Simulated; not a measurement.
# ScTe (P6_3/mmc), stationary points along a deformation path

These are results of DFT LDA, scalar-relativistic, plane waves, PAW, not measurements. The runs took a 420 eV cutoff, a Γ-centred 15×15×8 mesh and Gaussian smearing (0.15 eV). No spin polarisation. Energies are free energies at this smearing, counted from the undisturbed cell; pressure is positive in compression.

Zero of the scan (as given, not relaxed at this level; it stands at -2.3 GPa, and it needn't be the usual structure):

```
CELL_PARAMETERS angstrom
4.12200 0.00000 0.00000
-2.06100 3.56976 0.00000
0.00000 0.00000 6.73500
ATOMIC_POSITIONS crystal
Sc 0.00000 0.00000 0.00000
Sc 0.00000 0.00000 0.50000
Te 0.33333 0.66667 0.25000
Te 0.66667 0.33333 0.75000
```

At fixed volume and fractional coordinates, lengths along (0.000, 0.000, 1.000) are scaled against those across it; ρ is that ratio over its starting value. V = 24.776 Å³/atom. Δσ is the stress along the axis less the mean stress across it (compression positive).

```csv
ρ,ΔE (meV/atom),Δσ (GPa),space group
0.850,70.9,8.05,P6_3/mmc
0.920,21.7,4.13,P6_3/mmc
1.000,0.0,1.14,P6_3/mmc
1.100,4.0,-1.94,P6_3/mmc
1.200,35.9,-5.45,P6_3/mmc
```

Question: How does the stress give the slope of the energy, and where is the energy stationary?

Answer: Along the path d ln(length) is 2/3 d ln ρ on the axis and −1/3 d ln ρ across it, so dE/d ln ρ = −(2/3) V Δσ: the energy falls with ρ where Δσ is positive. Δσ vanishes or changes sign between ρ = 1.000 and 1.100, a minimum (near 1.04 by linear interpolation). Pairs of stationary points between two samples would go unseen, and could change a minimum read from distant neighbours into a maximum.

Question: Integrate that slope from ρ = 1 to 0.850 by the trapezoid rule.

Answer: With V/N in Å³ and 1 eV/Å³ = 160.2 GPa the slopes at ρ = 1.000, 0.920, 0.850 are -118, -426, -830 meV/atom per unit of ln ρ. The steps add 22.7 + 49.7 = 72.3 meV/atom, against 70.9 from the energies; the trapezoid rule misses the curvature of the slope within each step.

In a metal these slopes depend on the k mesh and the smearing.

Timing: 5 of the runs behind this (LDA single point; inputs of 4 atoms) took 24 to 29 s of wall time each (median 27 s), on one thread (processor not recorded). The program was a development build.
